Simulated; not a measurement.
# InAs (P6_3mc): a series of runs

Runs on InAs. Level: HSE06 form with a typed share of exact exchange. Tasks: single point.

Program: an electronic-structure code. These are calculated values, not measurements. Logs are shortened: lines on timing, memory, paths and dates and some standing lists are left out, and cuts for length are marked.

### 1 The crystal as given

Symmetry: P6_3mc, No. 186, hexagonal system. Conventional cell: a = 4.311 Å, b = 4.311 Å, c = 7.089 Å, α = 90.00°, β = 90.00°, γ = 120.00°. In (site symmetry 3m) is surrounded by 4 As at 2.64 to 2.65 Å. As (site symmetry 3m) is surrounded by 4 In at 2.64 to 2.65 Å.

Measurements of this composition are mostly on another form, of space group No. 216.

### 2 Single point, HSE06 form with a typed share of exact exchange

input

```
crystal:
  lattice:
    - [4.3113997005, 0.0, 0.0]
    - [-2.1556998503, 3.7337816665, 0.0]
    - [0.0, 0.0, 7.08878558]
  atoms:
    - { symbol: In, position: [0.3333333333, 0.6666666667, 0.00058814] }
    - { symbol: In, position: [0.6666666667, 0.3333333333, 0.50058814] }
    - { symbol: As, position: [0.3333333333, 0.6666666667, 0.37491186] }
    - { symbol: As, position: [0.6666666667, 0.3333333333, 0.87491186] }
hamiltonian:
  xc: { exchange: pbe, correlation: pbe, exx: { coeff: 0.25, omega: 0.1 } }
  pseudopotentials: { kind: paw }
kpoints:
  mp_grid: { grid: [4, 4, 2] }
scf:
  occupations: { method: fermi_dirac, width: 0.05 }
output:
  forces: true
  stress: true
  eigenvalues: true
```

Potentials or basis: built-in PAW.

What it wrote:

```text
Warning: output.stress: scf.convergence.dr2_threshold = 1e-7 eV (the SCF's general default) is looser than the 4e-10 eV advised for a printed stress (1e-10 eV for each atom of the cell: 4). What an SCF threshold leaves in a stress goes as its square root, and in the free energy as the threshold itself, and one threshold admits the most on a small cell: of the crystals measured, under no hybrid functional and no lock of the moments, on runs that ended without the residual-converged pass, on stresses that held no estimate of that error, the worst erred by over 100 MPa in a component at 1e-7 eV an atom and by under 5 at 1e-10. Set scf.convergence.dr2_threshold to 4e-10 eV or tighter. The threshold is an SCF's pass mark: one that does not reach it within its budget of iterations ends unconverged, or closes short of it on a stop that the run arms, and scf.convergence.dr2_threshold's page says what that costs each kind of run
Warning: output.stress: scf.exx.energy_threshold = 1e-6 eV is looser than the 4e-8 eV advised for a stress under a hybrid functional (1e-8 eV for each atom of the cell: 4). Every SCF of the exchange loop can meet its threshold on dr2 while the loop round them stops early: no threshold on dr2 bounds what that leaves in the stress. Set scf.exx.energy_threshold to 4e-8 eV or tighter. The threshold is the loop's pass mark: a loop that does not reach it within its budget of cycles ends unconverged, and scf.exx.energy_threshold's page has the law
exact exchange: scf.exx.singularity resolves to wigner_seitz, which cuts the screened interaction at the faces of the exchange supercell's Wigner-Seitz cell, so that each pair interacts once, at the shortest of its separations (the periodic images that this leaves out come, for a point-like exchange hole, to about 0.044 eV on a filled level). The cut falls within the interaction's reach, and what an exchange supercell this small leaves in the energy, the band gaps and, where it is computed, the pressure is not bounded here. The exchange supercell (the smallest cell that an SCF of this deck is solved on times the 4×4×2 mesh of the exchange sum) has its nearest image at L = 14.18 Å, 1.42 times the interaction's range 1/ω = 10.00 Å. A denser mesh of the exchange sum (kpoints.mp_grid; where a k-mesh is refused, the cell repeated along its short axes), shrinks what is left. The k-mesh (kpoints.mp_grid) can leave an error of its own, as it does under a semilocal functional: two runs of this structure under PBE, one on that k-mesh and one on a denser one or on the cell repeated (per cell), show about how large it is in the energy; in a metal the hybrid's can be larger than they show. Converge the k-mesh under the hybrid itself. See scf.exx.q_mesh
GPUs: using 1 of 1 available (devices: 1).
Engine: dft, x86_64-unknown-linux-gnu
Pseudopotentials: kind: paw
Pseudopotential: In, paw, valence charge 13, recommended cutoff 420 eV (normal), In.paw
Pseudopotential: As, paw, valence charge 15, recommended cutoff 420 eV (normal), As.paw
Functional definition: unnamed
  parameter a_1 = 0.25
  parameter omega_1 = 0.1/angstrom
  exchange = pbe_x + (-a_1)*pbe_x_sr(omega_1) + a_1*exact_x_sr(omega_1)
  correlation = pbe_c
device memory: the entry about to start is reckoned to put 1.1 GiB on a device that reports 68.7 GiB free (of which the cap on the GPU budget leaves the run 18.0 GiB)
GPU FFT provider: cuFFT
GPU libraries: cuBLAS 13.8.2, cuFFT 12.4.0, cuSOLVER 12.3.4
Crystal: 4 atoms, lattice volume = 114.114 Å³
Basis set: ecut = 420 eV, 2237 PW (Γ), exchange–correlation on 60×60×96 points (8 copies of the dense FFT grid, shifted against one another)
Bands: 34, of which v1, the nominal top of the filled ones, is band 28 counted from 1 (27 counted from 0)
Symmetry: 12 space group operations
Space group: P63mc (ITA 186), of the structure as read, at distance tolerance 4.9e-5 Å
k-points: 8 of 32
Non-local potential: In, projectors of the file, l = 0: 2, l = 1: 2, l = 2: 2, l = 3: 2
[... 92 lines left out ...]
Stability not checked: this state was not tested for a lower state beside it, because the functional holds exact exchange (a hybrid, or Hartree-Fock), whose exchange loop this test does not read (fock_operator; see scf.lower_state_search)
Free energy (F): -20919.249787 eV
Frozen-core exchange: fock
Harris-Foulkes:  -20919.249787 eV  (|F-HF|=4.73e-11)
Internal energy: -20919.249713 eV  (E = F + TS)
E sigma→0 (E₀):  -20919.249750 eV
Entropy (-TS):   -0.000074 eV (-0.018 meV/atom)
Fermi energy:    7.315640 eV
--- Per-component energies (eV) ---
  E_band       = -787.376943
  E_kinetic    = 691.380463
  E_local      = -6653.355256  (includes V_loc(G=0)·N_el)
  E_nonlocal   = -606.779495
  E_hartree    = 3217.205144
  E_xc         = -459.891422
  E_vxc        = -279.339801  (∫ρ·V_xc dr)
  E_exx        = -198.942525  (= α·E_x^exact, valence–valence)
  E_paw        = -11921.840489  (= ΣΔE_a)
  E_vpaw       = 24.192396  (= ΣTr[D̂ρ^β])
  E_aug_tail   = 0.000070  (compensation charges beyond the density's cutoff)
  E_ewald      = -4986.557501
  E_core_change = -0.468701  (= ΣΔE_core)
  E_smearing   = -0.000074  (= −TS)
  E_closure    = 0.000000  (closes the sum)
  Σ components = -20919.249787   (vs F -20919.249787, Δ=0.00e0)
--- Forces (eV/Å), atoms counted from 1 ---
  atom   1  In    -0.00000000    -0.00000000     0.01318044
  atom   2  In    -0.00000000     0.00000000     0.01318044
  atom   3  As    -0.00000000    -0.00000000    -0.01318871
  atom   4  As     0.00000000     0.00000000    -0.01318871
  max |Σ_I F_I| component: 1.65e-5 eV/Å
--- Stress (GPa, compression-positive) ---
       -0.033716      -0.000000       0.000000
        0.000000      -0.033716       0.000000
        0.000000      -0.000000      -0.815501
  P = ⅓ Tr σ = -0.2943 GPa (-2.943 kbar)
--- Band table (eV; the first three rows and the last of 8) ---
  k-point 0: bands = ["-31.5128", "-31.5128", "-31.5064", "-31.5064", "-31.5063", "-31.5063", "-31.4963", "-31.4963", "-31.4961", "-31.4961", "-9.4103", "-9.3141", "-9.3076", "-9.3076", "-9.2883", "-9.2883", "-9.1997", "-9.1997", "-9.1811", "-9.1811", "-5.9837", "-4.4652", "0.7226", "5.8285", "5.8285", "6.8440", "6.9526", "6.9526", "7.6412", "8.5875", "11.7329", "11.7329", "12.0723", "13.3970"]
  k-point 1: bands = ["-31.5129", "-31.5129", "-31.5063", "-31.5063", "-31.5063", "-31.5063", "-31.4962", "-31.4962", "-31.4962", "-31.4962", "-9.3633", "-9.3633", "-9.2989", "-9.2989", "-9.2989", "-9.2989", "-9.1895", "-9.1895", "-9.1895", "-9.1895", "-5.3622", "-5.3622", "2.9876", "2.9876", "6.3295", "6.3295", "6.3295", "6.3295", "9.1641", "9.1641", "12.4142", "12.4142", "12.4142", "12.4142"]
  k-point 2: bands = ["-31.5128", "-31.5128", "-31.5064", "-31.5063", "-31.5063", "-31.5062", "-31.4962", "-31.4961", "-31.4961", "-31.4961", "-9.4365", "-9.3612", "-9.2974", "-9.2915", "-9.2663", "-9.2656", "-9.2070", "-9.1960", "-9.1915", "-9.1766", "-5.4191", "-4.1046", "0.8966", "3.4105", "3.7114", "5.0381", "6.1123", "6.3614", "9.7353", "9.8598", "11.9313", "12.3543", "12.5412", "13.9610"]
  k-point 7: bands = ["-31.5128", "-31.5128", "-31.5063", "-31.5063", "-31.5063", "-31.5063", "-31.4961", "-31.4961", "-31.4960", "-31.4960", "-9.4279", "-9.4279", "-9.2713", "-9.2713", "-9.2640", "-9.2640", "-9.1995", "-9.1995", "-9.1860", "-9.1860", "-4.2096", "-4.2096", "1.0116", "1.0116", "4.0280", "4.0280", "5.2307", "5.2307", "10.1687", "10.1687", "12.4637", "12.4637", "13.2736", "13.2736"]
```

Run time: 23 s. Hardware: 1 × NVIDIA H100 80GB HBM3 with 2 threads of AMD EPYC 7R13 (Zen 3), shared host; peak memory 1.9 GiB.

Results:

- Free energy: -20919.2498 eV
- Pressure: -0.3 GPa
- Largest force: 0.013 eV/Å
- Band gap on the k mesh: 0.69 eV, direct

Forces on the atoms (eV/Å):
```
In   0.000  0.000  0.013
In   0.000  0.000  0.013
As   0.000  0.000 -0.013
As   0.000  0.000 -0.013
```

Levels at points of the mesh, in eV from the valence-band top:
```
             k point  band 25  band 26  band 27  band 28  band 29  band 30  band 31  band 32
  (0.00, 0.00, 0.00)    -1.12    -0.11     0.00     0.00     0.69     1.63     4.78     4.78
 (0.00, 0.00, -0.50)    -0.62    -0.62    -0.62    -0.62     2.21     2.21     5.46     5.46
 (0.00, -0.50, 0.00)    -3.71    -2.50    -2.04    -1.10     2.54     3.07     4.57     5.69
(0.00, -0.50, -0.50)    -1.96    -1.96    -1.89    -1.89     2.31     2.31     4.11     4.11
```

Caveat: the k mesh is coarse (spacing up to 0.44 Å⁻¹), so the values aren't converged, least of all with exact exchange; spin-orbit coupling is left out, which moves the levels of the heavy elements; the PAW data sets come from PBE, with cores solved anew for the run's functional, which leaves a small shift of forces and pressure; the thresholds are loose for stress.

### 3 Single point, HSE06 form with a typed share of exact exchange

input, as its differences from that of step 2:

```diff
@@ -11,3 +11,6 @@
 hamiltonian:
-  xc: { exchange: pbe, correlation: pbe, exx: { coeff: 0.25, omega: 0.1 } }
+  xc:
+    exchange: pbe
+    correlation: pbe
+    exx: { coeff: 0.25, omega: 0.15 }
   pseudopotentials: { kind: paw }
@@ -21 +24,5 @@
   eigenvalues: true
+  write_density: true
+  write_potential: true
+  elf: true
+  volumetric_format: npy
```

Potentials or basis: built-in PAW.

Run time: 24 s. Hardware: 1 × NVIDIA H100 80GB HBM3 with 2 threads of AMD EPYC 7R13 (Zen 3), shared host; peak memory 1.9 GiB.

It converged, with:

* Free energy: -20919.2261 eV
* Pressure: -0.2 GPa
* Largest force: 0.013 eV/Å
* Band gap on the k mesh: 0.55 eV, direct

Forces on the atoms (eV/Å):
```
In   0.000  0.000  0.013
In   0.000  0.000  0.013
As   0.000  0.000 -0.013
As   0.000  0.000 -0.013
```

Stress tensor (GPa, compression positive):
```
 0.04  0.00  0.00
 0.00  0.04  0.00
 0.00  0.00 -0.73
```

Levels at points of the mesh, in eV from the valence-band top:
| k point | band 25 | band 26 | band 27 | band 28 | band 29 | band 30 | band 31 | band 32 |
| --- | --- | --- | --- | --- | --- | --- | --- | --- |
| (0.00, 0.00, 0.00) | -1.12 | -0.11 | 0.00 | 0.00 | 0.55 | 1.49 | 4.62 | 4.62 |
| (0.00, 0.00, -0.50) | -0.62 | -0.62 | -0.62 | -0.62 | 2.06 | 2.06 | 5.30 | 5.30 |
| (0.00, -0.50, 0.00) | -3.68 | -2.48 | -2.03 | -1.09 | 2.39 | 2.92 | 4.42 | 5.53 |
| (0.00, -0.50, -0.50) | -1.95 | -1.95 | -1.88 | -1.88 | 2.16 | 2.16 | 3.95 | 3.95 |

Caveat: the k mesh is coarse (spacing up to 0.44 Å⁻¹), so the values aren't converged, least of all with exact exchange; spin-orbit coupling is left out, which moves the levels of the heavy elements; the PAW data sets come from PBE, with cores solved anew for the run's functional, which leaves a small shift of forces and pressure; the thresholds are loose for stress.
